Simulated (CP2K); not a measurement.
# ZrN (Fm-3m) in CP2K: further runs

The runs below take ZrN through band structure, with PBE, HLE16, PBEsol.

All numbers are computed with CP2K 2026.2; they aren't measurements. Logs are shortened: lines on timing, memory, paths and dates and some standing lists are left out, and cuts for length are marked.

**1. The crystal as given**

The structure is cubic, space group Fm-3m (No. 225). Conventional cell: a = 4.600 Å, b = 4.600 Å, c = 4.600 Å, α = 90.00°, β = 90.00°, γ = 90.00°. Around Zr (site symmetry m-3m) lie 6 N at 2.30 Å. Around N (site symmetry m-3m) lie 6 Zr at 2.30 Å.

**2. Band structure, PBE**

Input file zrn_bands.inp:

```
&GLOBAL
  PROJECT zrn_bands
  RUN_TYPE ENERGY_FORCE
  PRINT_LEVEL LOW
&END GLOBAL
&FORCE_EVAL
  METHOD QS
  STRESS_TENSOR ANALYTICAL
  &DFT
    BASIS_SET_FILE_NAME BASIS_MOLOPT
    POTENTIAL_FILE_NAME GTH_POTENTIALS
    &MGRID
      CUTOFF 450
      REL_CUTOFF 60
      NGRIDS 4
    &END MGRID
    &QS
      METHOD GPW
      EPS_DEFAULT 1.0E-10
    &END QS
    &KPOINTS
      SCHEME MONKHORST-PACK 10 10 10
      GAMMA_CENTERED T
      SYMMETRY T
      SYMMETRY_BACKEND SPGLIB
    &END KPOINTS
    &SCF
      SCF_GUESS ATOMIC
      EPS_SCF 1.0E-6
      MAX_SCF 100
      ADDED_MOS 13
      CHOLESKY OFF
      EPS_EIGVAL 1.0E-7
      &DIAGONALIZATION ON
        ALGORITHM STANDARD
      &END DIAGONALIZATION
      &MIXING ON
        METHOD BROYDEN_MIXING
        ALPHA 0.4
        BETA 1.5
        NBUFFER 8
      &END MIXING
      &SMEAR ON
        METHOD FERMI_DIRAC
        ELECTRONIC_TEMPERATURE [K] 580.226
      &END SMEAR
    &END SCF
    &XC
      &XC_FUNCTIONAL PBE
      &END XC_FUNCTIONAL
    &END XC
    &PRINT
      &KPOINTS ON
      &END KPOINTS
      &MULLIKEN ON
      &END MULLIKEN
      &MO ON
        ENERGIES T
        OCCUPATION_NUMBERS T
        &EACH
          QS_SCF 0
        &END EACH
        ADD_LAST NUMERIC
      &END MO
      &LOWDIN ON
      &END LOWDIN
      &HIRSHFELD ON
        SHAPE_FUNCTION DENSITY
      &END HIRSHFELD
      &BAND_STRUCTURE
        FILE_NAME bands.bs
        ADDED_MOS 2
        &KPOINT_SET
          UNITS B_VECTOR
          NPOINTS 6
          SPECIAL_POINT GAMMA 0.00000000 0.00000000 0.00000000
          SPECIAL_POINT X 0.50000000 0.00000000 0.50000000
          SPECIAL_POINT W 0.50000000 0.25000000 0.75000000
          SPECIAL_POINT K 0.37500000 0.37500000 0.75000000
          SPECIAL_POINT GAMMA 0.00000000 0.00000000 0.00000000
          SPECIAL_POINT L 0.50000000 0.50000000 0.50000000
          SPECIAL_POINT U 0.62500000 0.25000000 0.62500000
          SPECIAL_POINT W 0.50000000 0.25000000 0.75000000
          SPECIAL_POINT L 0.50000000 0.50000000 0.50000000
          SPECIAL_POINT K 0.37500000 0.37500000 0.75000000
        &END KPOINT_SET
        &KPOINT_SET
          UNITS B_VECTOR
          NPOINTS 6
          SPECIAL_POINT U 0.62500000 0.25000000 0.62500000
          SPECIAL_POINT X 0.50000000 0.00000000 0.50000000
        &END KPOINT_SET
      &END BAND_STRUCTURE
    &END PRINT
  &END DFT
  &SUBSYS
    &CELL
      ABC 3.2526911935 3.2526911934 3.2526911935
      ALPHA_BETA_GAMMA 60.0000000000 60.0000000008 60.0000000004
      PERIODIC XYZ
    &END CELL
    &COORD
      SCALED
      Zr  0.5000000000 0.5000000000 0.5000000000
      N   0.0000000000 0.0000000000 0.0000000000
    &END COORD
    &KIND Zr
      BASIS_SET DZVP-MOLOPT-SR-GTH-q12
      POTENTIAL GTH-PBE-q12
    &END KIND
    &KIND N
      BASIS_SET DZVP-MOLOPT-SR-GTH-q5
      POTENTIAL GTH-PBE-q5
    &END KIND
    &PRINT
      &ATOMIC_COORDINATES ON
      &END ATOMIC_COORDINATES
      &CELL ON
      &END CELL
    &END PRINT
  &END SUBSYS
  &PRINT
    &FORCES ON
    &END FORCES
    &STRESS_TENSOR ON
    &END STRESS_TENSOR
  &END PRINT
&END FORCE_EVAL
```

Potentials or basis: GTH_POTENTIALS Zr GTH-PBE-q12, N GTH-PBE-q5; DZVP-MOLOPT-SR-GTH basis.

Started as:

```sh
$ OMP_NUM_THREADS=1 cp2k.psmp -i zrn_bands.inp -o zrn_bands.out
```

zrn_bands.out:

```text

 CP2K| version string:                                       CP2K version 2026.2
 CP2K| Input file name                                             zrn_bands.inp

 GLOBAL| Force Environment number                                              1
 GLOBAL| Basis set file name                                        BASIS_MOLOPT
 GLOBAL| Potential file name                                      GTH_POTENTIALS
 GLOBAL| MM Potential file name                                     MM_POTENTIAL
 GLOBAL| Coordinate file name                                      __STD_INPUT__
 GLOBAL| Method name                                                        CP2K
 GLOBAL| Project name                                                  zrn_bands
 GLOBAL| Run type                                                   ENERGY_FORCE
 GLOBAL| FFT library                                                       FFTW3
[... 8 lines left out ...]
 GLOBAL| CPU model name                                                  UNKNOWN

 CELL| Volume [angstrom^3]:                                            24.334000
 CELL| Vector a [angstrom]:       3.253     0.000     0.000   |a| =     3.252691
 CELL| Vector b [angstrom]:       1.626     2.817     0.000   |b| =     3.252691
 CELL| Vector c [angstrom]:       1.626     0.939     2.656   |c| =     3.252691
 CELL| Angle (b,c), alpha [degree]:                                    60.000000
 CELL| Angle (a,c), beta  [degree]:                                    60.000000
 CELL| Angle (a,b), gamma [degree]:                                    60.000000
 CELL| Numerically orthorhombic:                                              NO
 CELL| Periodicity                                                           XYZ

 CELL_REF| Volume [angstrom^3]:                                        24.334000
 CELL_REF| Vector a [angstrom     3.253     0.000     0.000   |a| =     3.252691
 CELL_REF| Vector b [angstrom     1.626     2.817     0.000   |b| =     3.252691
 CELL_REF| Vector c [angstrom     1.626     0.939     2.656   |c| =     3.252691
 CELL_REF| Angle (b,c), alpha [degree]:                                60.000000
 CELL_REF| Angle (a,c), beta  [degree]:                                60.000000
 CELL_REF| Angle (a,b), gamma [degree]:                                60.000000
 CELL_REF| Numerically orthorhombic:                                          NO
 CELL_REF| Periodicity                                                       XYZ
[... 10 lines left out ...]

  Total number of            - Atomic kinds:                                   2
                             - Atoms:                                          2
                             - Shell sets:                                     2
                             - Shells:                                        13
                             - Primitive Cartesian functions:                 12
                             - Cartesian basis functions:                     45
                             - Spherical basis functions:                     39

  Maximum angular momentum of- Orbital basis functions:                        3
                             - Local part of the GTH pseudopotential:          2
                             - Non-local part of the GTH pseudopotential:      4

 MODULE QUICKSTEP: ATOMIC COORDINATES IN ANGSTROM

   Atom Kind Element         X             Y             Z       Z(eff)     Mass
      1    1 Zr   40      3.252691      1.877942      1.327906  12.0000  91.2240
      2    2 N     7      0.000000      0.000000      0.000000   5.0000  14.0067

 SCF PARAMETERS         Density guess:                                    ATOMIC
                        --------------------------------------------------------
                        max_scf:                                             100
[... 7 lines left out ...]
                        --------------------------------------------------------
                        level_shift [a.u.]:                             0.000000
                        added MOs                                        13    0
                        --------------------------------------------------------
                        Mixing method:                            BROYDEN_MIXING
[... 11 lines left out ...]
 *******************************************************************************
 BRILLOUIN| K-point scheme                                        Monkhorst-Pack
 BRILLOUIN| K-Point grid                                            10   10   10
 BRILLOUIN| Gamma-centered k-point mesh                                     ON
 BRILLOUIN| K-point symmetry accuracy                               0.100000E-05
 BRILLOUIN| K-Point point group symmetrization                                ON
 BRILLOUIN| Symmetry backend                                             SPGLIB
 BRILLOUIN| Symmetry reduction method                                    SPGLIB
[... 54 lines left out ...]

 SCF WAVEFUNCTION OPTIMIZATION

  Step     Update method      Time    Convergence         Total energy    Change
  ------------------------------------------------------------------------------
     1 NoMix/Diag. 0.40E+00    7.9     1.69632870       -57.6937763567 -5.77E+01
     2 Broy./Diag. 0.40E+00    7.2     0.24213738       -56.7033171646  9.90E-01
     3 Broy./Diag. 0.40E+00    7.2     0.13779097       -57.2913143733 -5.88E-01
     4 Broy./Diag. 0.40E+00    7.2     0.04482888       -57.3124204165 -2.11E-02
     5 Broy./Diag. 0.40E+00    7.2     0.02139267       -57.1611608664  1.51E-01
     6 Broy./Diag. 0.40E+00    7.2     0.00535726       -57.1943850318 -3.32E-02
     7 Broy./Diag. 0.40E+00    7.2     0.00088051       -57.1973897463 -3.00E-03
     8 Broy./Diag. 0.40E+00    7.2     0.00082430       -57.2016428249 -4.25E-03
     9 Broy./Diag. 0.40E+00    7.2     0.00005267       -57.2017206783 -7.79E-05
    10 Broy./Diag. 0.40E+00    7.2     0.00004390       -57.2016719706  4.87E-05
    11 Broy./Diag. 0.40E+00    7.2     0.00000266       -57.2016550403  1.69E-05
    12 Broy./Diag. 0.40E+00    7.2     0.00000109       -57.2016535686  1.47E-06
    13 Broy./Diag. 0.40E+00    7.2     0.00000007       -57.2016547305 -1.16E-06

  *** SCF run converged in    13 steps ***

  Electronic density on regular grids:        -16.9999999996        0.0000000004
  Core density on regular grids:               16.9999999989       -0.0000000011
  Total charge density on r-space grids:       -0.0000000007
  Total charge density g-space grids:          -0.0000000007

  Overlap energy of the core charge distribution:               0.00000000000020
  Self energy of the core charge distribution:               -111.27966142578467
  Core Hamiltonian energy:                                     26.46672052238927
  Hartree energy:                                              36.17746466083332
  Exchange-correlation energy:                                 -8.56595339618703
  Electronic entropic energy:                                  -0.00022509176557
  Fermi energy:                                                 0.53594923683225

  Total energy:                                               -57.20165473046873
  Total energy (extrapolated to T->0):                        -57.20154218458594

 MO| EIGENVALUES AND OCCUPATION NUMBERS FOR K POINT 1
 MO|
 MO|  Index      Eigenvalue [a.u.]        Eigenvalue [eV]             Occupation
 MO|      1              -1.321098             -35.948908               2.000000
 MO|      2              -0.521796             -14.198786               2.000000
 MO|      3              -0.488306             -13.287491               2.000000
 MO|      4              -0.488306             -13.287490               2.000000
 MO|      5               0.007242               0.197057               2.000000
 MO|      6               0.266833               7.260883               2.000000
[... 381 lines left out ...]
 MO|     21               1.612489              43.878054               0.000000
 MO|     22               1.638442              44.584271               0.000000
 MO| Sum:                                                              18.000000
 MO| E(Fermi):            0.535949 a.u.         14.583920 eV

 [... the levels of further k-points ...]

 !-----------------------------------------------------------------------------!
                     Mulliken Population Analysis

 #  Atom  Element  Kind  Atomic population                           Net charge
       1     Zr       1         11.337439                              0.662561
       2     N        2          5.662561                             -0.662561
 # Total charge                             17.000000                  0.000000

 !-----------------------------------------------------------------------------!

 !-----------------------------------------------------------------------------!
                           Hirshfeld Charges

  #Atom  Element  Kind  Ref Charge     Population                    Net charge
      1       Zr     1      12.000         11.667                         0.333
      2       N      2       5.000          5.333                        -0.333

  Total Charge                                                            0.000
 !-----------------------------------------------------------------------------!

 LOWDIN POPULATION ANALYSIS

 #  Atom  Element  Kind  Atomic population                           Net charge
       1     Zr       1         11.630596                              0.369404
       2     N        2          5.369404                             -0.369404
 # Total charge                             17.000000                  0.000000

 KPOINTS| Band Structure Calculation
 KPOINTS| Number of k-point sets                                               2
 KPOINTS| Number of added MOs/bands                                            2
 KPOINTS| Number of k-points in set    1                                      55
 KPOINTS| In units of b-vector [2pi/Bohr]
 KPOINTS| Special point     1       GAMMA     0.000000     0.000000     0.000000
 KPOINTS| Special point     2           X     0.500000     0.000000     0.500000
 KPOINTS| Special point     3           W     0.500000     0.250000     0.750000
 KPOINTS| Special point     4           K     0.375000     0.375000     0.750000
 KPOINTS| Special point     5       GAMMA     0.000000     0.000000     0.000000
 KPOINTS| Special point     6           L     0.500000     0.500000     0.500000
 KPOINTS| Special point     7           U     0.625000     0.250000     0.625000
 KPOINTS| Special point     8           W     0.500000     0.250000     0.750000
 KPOINTS| Special point     9           L     0.500000     0.500000     0.500000
 KPOINTS| Special point    10           K     0.375000     0.375000     0.750000
 KPOINTS| Number of k-points in set    2                                       7
 KPOINTS| In units of b-vector [2pi/Bohr]
 KPOINTS| Special point     1           U     0.625000     0.250000     0.625000
 KPOINTS| Special point     2           X     0.500000     0.000000     0.500000

 ENERGY| Total FORCE_EVAL ( QS ) energy [hartree]            -57.201655377522201

 FORCES| Atomic forces [hartree/bohr]
 FORCES|   Atom     x               y               z               |f|
 FORCES|      1  1.70094137E-14  2.65614033E-14  1.08562726E-14   3.33569626E-14
 FORCES|      2  5.00704560E-16 -9.78976482E-15 -4.70944554E-15   1.08751587E-14
 FORCES| Sum     1.75101183E-14  1.67716385E-14  6.14682703E-15
 FORCES| Total atomic force                                       2.50135080E-14

 STRESS| Analytical stress tensor [bar]
 STRESS|                        x                   y                   z
 STRESS|      x       -1.27301796011E+04   1.30370604667E+00   9.39616958652E-01
 STRESS|      y        1.30370604667E+00  -1.27297143141E+04   1.75940277710E+00
 STRESS|      z        9.39616958652E-01   1.75940277710E+00  -1.27306398465E+04
 STRESS| 1/3 Trace                                            -1.27301779206E+04
 STRESS| Determinant                                          -2.06301984082E+12

 STRESS| Eigenvectors and eigenvalues of the analytical stress tensor [bar]
 STRESS|                        1                   2                   3
 STRESS| Eigenvalues  -1.27319987495E+04  -1.27311129379E+04  -1.27274220742E+04
 STRESS|      x           0.046664625706     -0.862799029458      0.503388763754
 STRESS|      y          -0.626093125688      0.367405170236      0.687765104415
 STRESS|      z           0.778350699026      0.347262545707      0.523047716442
```

Run time: 1.9 min. Hardware: 1 thread of Arm Neoverse V1, shared host; peak memory 0.31 GiB.

What came out:

| Quantity | Value |
| --- | --- |
| Free energy | -1556.5362 eV |
| Pressure | -1.3 GPa |
| Band gap on the k mesh | none (metal or under the smearing width) |
| Mulliken charges | Zr +0.66; N -0.66 e |
| Hirshfeld charges | Zr +0.33; N -0.33 e |

Levels at the corners of the path, in eV from the Fermi level:
| point | band 6 | band 7 | band 8 | band 9 | band 10 | band 11 | band 12 | band 13 |
| --- | --- | --- | --- | --- | --- | --- | --- | --- |
| Γ | -2.71 | -2.71 | -2.71 | -0.45 | -0.45 | -0.45 | 1.50 | 1.50 |
| X | -4.65 | -3.52 | -3.23 | -3.23 | 3.26 | 4.39 | 4.39 | 4.81 |
| W | -5.47 | -4.82 | -4.82 | 0.99 | 0.99 | 4.40 | 4.48 | 5.78 |
| K | -5.55 | -4.82 | -4.51 | -0.74 | 3.36 | 3.58 | 5.03 | 5.60 |
| Γ | -2.71 | -2.71 | -2.71 | -0.45 | -0.45 | -0.45 | 1.50 | 1.50 |
| L | -7.70 | -5.72 | -5.72 | 2.99 | 2.99 | 3.01 | 5.00 | 7.56 |
| U | -5.55 | -4.82 | -4.51 | -0.74 | 3.36 | 3.58 | 5.03 | 5.60 |
| W | -5.47 | -4.82 | -4.82 | 0.99 | 0.99 | 4.40 | 4.48 | 5.78 |
| L | -7.70 | -5.72 | -5.72 | 2.99 | 2.99 | 3.01 | 5.00 | 7.56 |
| K | -5.55 | -4.82 | -4.51 | -0.74 | 3.36 | 3.58 | 5.03 | 5.60 |
| U | -5.55 | -4.82 | -4.51 | -0.74 | 3.36 | 3.58 | 5.03 | 5.60 |
| X | -4.65 | -3.52 | -3.23 | -3.23 | 3.26 | 4.39 | 4.39 | 4.81 |

Caveat: Mulliken charges move with the basis; the basis of atomic orbitals isn't converged, which shifts pressures, moduli and gaps.

(Continued in part 2 of 3.)
